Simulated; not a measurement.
Sb-121 nuclear quadrupole resonance in SbS

Cell: a computed structure from the Materials Project (it need not be an observed phase), atoms as given; its layers are parted by 7 Å of empty space, so it stands for a thin sheet, not for a bulk crystal.

```xyz
4
Lattice="3.8694 0.0000 0.0000 0.0508 5.0076 0.0000 0.3727 1.0961 10.2976" Properties=species:S:1:pos:R:3 pbc="T T T"
Sb    1.2392    4.5061    4.3384
Sb    3.0537    1.5976    5.9591
S     3.1029    2.5222    3.7242
S     1.1900    3.5815    6.5734
```

Atoms are numbered from 1 in the order listed; like atoms form one site, named after its first atom.

All values are calculated (DFT, PBE, plane waves and PAW, scalar-relativistic, 420 eV cutoff, Γ-centred 8×6×3 k-points, Fermi–Dirac smearing 0.05 eV), not measured.

Sb-121: I = 5/2, Q = -543.0 mb (year-2017 value). Static lattice, zero field.

Question: At which frequencies do the Sb-121 NQR lines lie?

Answer: For I = 5/2 and η = 0 the lines are 3|C_Q|/20 and twice that; η pulls their ratio below 2.

```tsv
site	atoms	V_zz (10²¹ V/m²)	C_Q (MHz)	η	line frequencies (MHz)
Sb	1, 2	-6.65	87.3	0.45	15.8, 25.3
```

Question: And for ¹²³Sb (I = 7/2, Q = -692.0 mb) on Sb?

Answer: C_Q scales with Q to 111 MHz, with lines at 12.4, 14.8, 23.3, 27.2 MHz.

The run finds no gap above 0.1 eV (a metal, or nearly one), so the gradients can move by 10 % or more with the k-mesh. Without spin–orbit coupling (the program notes it for Sb) the gradients can shift by some per cent, and by up to a factor of two, as the program warns. With these PAW files V_zz is typically within 2 to 3 % of all-electron values, but misses above 10 % occur on Sb.

The run took 31 s of wall time (31 s of CPU time) and 0.6 GiB at its peak, on 1 thread of Arm Neoverse V1 (aarch64; 8 cores open to the job, memory cap 3.0 GiB, no GPU), a shared host with a load of 0.4 a core.
